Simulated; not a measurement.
## MgRh: the change of pressure with volume scale

Results calculated with an electronic-structure code, not measured. Periodic Kohn-Sham DFT of a crystal at fixed atoms, scaled to volume_scale times the given cell; pressure positive in compression, energy less spherical unpolarised free atoms, largest_vzz the field gradient of largest size among the nuclei.

The cell before it is scaled or strained (space group Pm-3m, No. 221):
```
CELL_PARAMETERS angstrom
3.09920 0.00000 0.00000
0.00000 3.09920 0.00000
0.00000 0.00000 3.09920
ATOMIC_POSITIONS crystal
Mg 0.00000 0.00000 0.00000
Rh 0.50000 0.50000 0.50000
```

Settings of every row: method all-electron PAW; functional LDA; relativity scalar; k mesh 13x13x13; filling fermi-dirac; smearing width 0.05 eV; nucleus gaussian.

Atom start moment: 0 on all atoms.

| row | volume scale | V (Å³/atom) | pressure (GPa) |
| --- | --- | --- | --- |
| 1 | 0.94 | 13.991 | 1.718 |
| 2 | 0.96 | 14.289 | -1.248 |
| 3 | 0.98 | 14.586 | -3.89 |
| 4 | 0.99 | 14.735 | ? |
| 5 | 1 | 14.884 | -6.243 |
| 6 | 1.01 | 15.033 | -7.321 |
| 7 | 1.02 | 15.182 | -8.338 |
| 8 | 1.04 | 15.479 | -10.204 |
| 9 | 1.06 | 15.777 | -11.862 |

Question: what pressure should row 4 give?

Worked fit of pressure. Take u = (V_r/V)^(2/3) − 1 with V_r = 14.959 Å³ an atom, which is twice the finite (Eulerian) strain; such expansions in the strain, on which the Birch-Murnaghan equation of state is built, carry the rest volume and the bulk modulus. The shown rows have u = 0.04561, 0.03102, 0.01698, 0.00336, -0.00328, -0.00982, -0.02252, -0.03487. Least squares give pressure = −6.7942 + 162.483 × u + 507.94 × u² + 479 × u³ GPa; a parabola predicts inner rows, each left out in turn, worse (root mean square 0.0087 against 0.0044 GPa). The rows lie off it by -0.001, 0.003, -0.004, 0.000, 0.001, 0.003, -0.003, 0.001. The pressure vanishes at u = 0.0373, or V = 14.16 Å³ an atom, and there the bulk modulus at fixed shape and fractions is B = −V dP/dV = (2/3)(1 + u) dP/du = 140 GPa. The withheld row has u = 0.01011, so the fit gives −6.7942 + 162.483 × (0.01011) + 507.94 × (0.01011)² + 479 × (0.01011)³ = -5.099 GPa.

The calculation gave -5.101 GPa. The fit lies 0.002 GPa (0.015 % of the column's range) above it; its largest miss of a shown row is 0.004 GPa.

Timing: 9 timed runs behind this (inputs of 2 atoms) needed 5.6 to 16 s of wall time each (median 6.6 s), on one thread of Arm Neoverse V1 or Intel Xeon 6975P-C (Granite Rapids). Launch command: `dft run input.yaml --threads 1 --pin off --max-ram 3072MiB --backend cpu --events-out ev --progress --plain --runs-dir out`. The hosts were shared, so the times are rough. The program was a development build.
